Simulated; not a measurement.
Li3Sb: ab initio molecular dynamics

Level of theory: DFT PBEsol, scalar-relativistic, plane waves, PAW. Cutoff 420 eV, shifted (0.5, 0.5, 0.5 steps) 2×2×2 k-points, Fermi–Dirac smearing of 0.069 eV. The mesh is coarse. Spin–orbit coupling is left out, which matters for the heavy elements here. No spin polarisation.

16 atoms, starting at 1.02 times the perfect crystal's volume (space group Fm-3m, the cell as given, not relaxed at this level); Nosé–Hoover thermostat at 800 K, fixed cell; 45 steps of 0.75 fs. The run is short and not equilibrated.

First frame:

```
Li Sb
1.0
     6.60244    0.00000    0.00000
     0.00000   -6.60244    0.00000
     0.00000    0.00000   -6.60244
Li Sb
12 4
Cartesian
  3.3012 0.0000 0.0000
  0.0000 -3.3012 0.0000
  0.0000 0.0000 -3.3012
  3.3012 -3.3012 -3.3012
  1.6506 -1.6506 -1.6506
  4.9518 -4.9518 -1.6506
  4.9518 -1.6506 -4.9518
  1.6506 -4.9518 -4.9518
  4.9518 -4.9518 -4.9518
  1.6506 -1.6506 -4.9518
  1.6506 -4.9518 -1.6506
  4.9518 -1.6506 -1.6506
  0.0000 -3.3012 -3.3012
  3.3012 0.0000 -3.3012
  3.3012 -3.3012 0.0000
  0.0000 0.0000 0.0000
```

| Quantity | Value |
| --- | --- |
| Mean temperature over the second half | 263 K |
| Mean pressure over the second half (kinetic part included) | -0.2 GPa |
| Mean potential energy above the perfect crystal (as given, at volume ratio 1; besides heat the difference comes from the volume, 2 % larger, and the crystal's own pressure of -1.1 GPa; its own run had another smearing, without effect beside its gap) | 69 meV/atom |
| Drift of the conserved energy over the run | 0.022 meV/atom |
| Mean-square drift of Li from first to last step (mean shift of all atoms removed) | 0.07 Å² |
| Mean-square drift of Sb from first to last step (mean shift of all atoms removed) | 0.03 Å² |

Pair distribution functions g(r), second half of the run, up to half the cell's height:

```csv
r (Å),Li-Li,Li-Sb
2.25,0.0,0.0
2.35,0.4,0.0
2.45,0.6,0.6
2.55,0.6,0.2
2.65,2.0,4.0
2.75,3.0,2.7
2.85,1.5,3.5
2.95,2.2,5.0
3.05,1.6,4.3
3.15,1.6,1.8
3.25,1.8,2.5
```

Along the run (potential energy from its first value; pressure with the kinetic part):

```
t (fs) T (K)  ΔE_pot (meV/atom) P (GPa)
   0.0    800                0.0     -1.1
   0.8    799                0.1     -1.1
   1.5    795                0.6     -1.1
   2.2    790                1.3     -1.1
   3.0    782                2.2     -1.0
   3.8    772                3.5     -1.0
   4.5    759                5.0     -1.0
   5.2    745                6.7     -1.0
   6.0    729                8.7     -1.0
   6.8    710               10.9     -0.9
   7.5    691               13.3     -0.9
   8.2    669               15.9     -0.9
   9.0    647               18.6     -0.8
   9.8    623               21.5     -0.8
  10.5    598               24.5     -0.8
  11.2    572               27.7     -0.7
  12.0    546               30.9     -0.7
  12.8    519               34.1     -0.6
  13.5    492               37.4     -0.6
  14.2    465               40.7     -0.6
  15.0    439               43.9     -0.5
  15.8    413               47.1     -0.5
  16.5    388               50.2     -0.4
  17.2    363               53.1     -0.4
  18.0    340               55.9     -0.4
  18.8    319               58.6     -0.3
  19.5    299               61.0     -0.3
  20.2    281               63.2     -0.3
  21.0    265               65.2     -0.2
  21.8    251               66.9     -0.2
  22.5    239               68.4     -0.2
  23.2    230               69.6     -0.2
  24.0    222               70.5     -0.1
  24.8    218               71.1     -0.1
  25.5    215               71.4     -0.1
  26.2    215               71.5     -0.1
  27.0    217               71.3     -0.1
  27.8    222               70.8     -0.1
  28.5    228               70.0     -0.1
  29.2    237               69.0     -0.1
  30.0    247               67.8     -0.1
  30.8    259               66.4     -0.1
  31.5    272               64.9     -0.1
  32.2    287               63.1     -0.1
  33.0    303               61.3     -0.1
  33.8    320               59.3     -0.1
```

Cost: 1 run of about 6.4 core-minutes (earlier runs that led there not counted), on Arm Neoverse N1 (shared hosts).